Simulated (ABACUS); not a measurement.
BP:

```xyz
2
Lattice="0.0000 2.2690 2.2690 2.2690 0.0000 2.2690 2.2690 2.2690 0.0000" Properties=species:S:1:pos:R:3 pbc="T T T"
P     3.4035    3.4035    3.4035
B     0.0000    0.0000    0.0000
```

- Program: ABACUS 3.10.1
- Task: single point
- Functional: PBE
- Potentials or basis: PseudoDojo NC SR 0.4.1 PBE standard
- Cutoff: 1361 eV
- Density cutoff: 5442 eV
- Basis: DZP LCAO (the cutoffs set its grid)
- k mesh: 10 × 10 × 10
- Occupations: fermi-dirac, width 0.05 eV
- Spin: no spin polarisation

On this cell: pressure 4.0 GPa; largest force zero by symmetry; band gap on the k mesh 1.32 eV, indirect (least direct gap 3.44 eV).

The same run follows on a disturbed copy (atoms moved at random, drawn with an rms of 0.05 Å):

```
P B
1.0
     0.00000    2.26900    2.26900
     2.26900    0.00000    2.26900
     2.26900    2.26900    0.00000
P B
1 1
Cartesian
  3.4011 3.3991 3.4266
  0.0149 -0.0276 -0.0015
```

Task: What does the disturbed cell give?

Result: The energy moves by +7.0 meV/atom; pressure 4.1 GPa; largest force 0.727 eV/Å; band gap on the k mesh 0.96 eV, indirect (least direct gap 2.87 eV).

Forces on the atoms (eV/Å):
```
P    0.319 -0.446 -0.477
B   -0.319  0.446  0.477
```

Stress tensor (GPa, compression positive):
```
 4.12  1.41  1.31
 1.41  4.09 -0.93
 1.31 -0.93  4.08
```

Caveats: the atomic orbitals were generated for these runs and aren't a published set; the basis of atomic orbitals isn't converged, which shifts pressures, moduli and gaps.

A k mesh can miss the band edges.

Of two timed runs behind this (PBE single point; inputs of 2 atoms), the shorter needed 3 s of wall time and the longer 7.1 s, on 4 MPI ranks of Intel Xeon Platinum 8581C (Emerald Rapids). Launch command: `OMP_NUM_THREADS=1 mpirun -np 4 abacus > log`. The hosts were shared, so the times are rough.
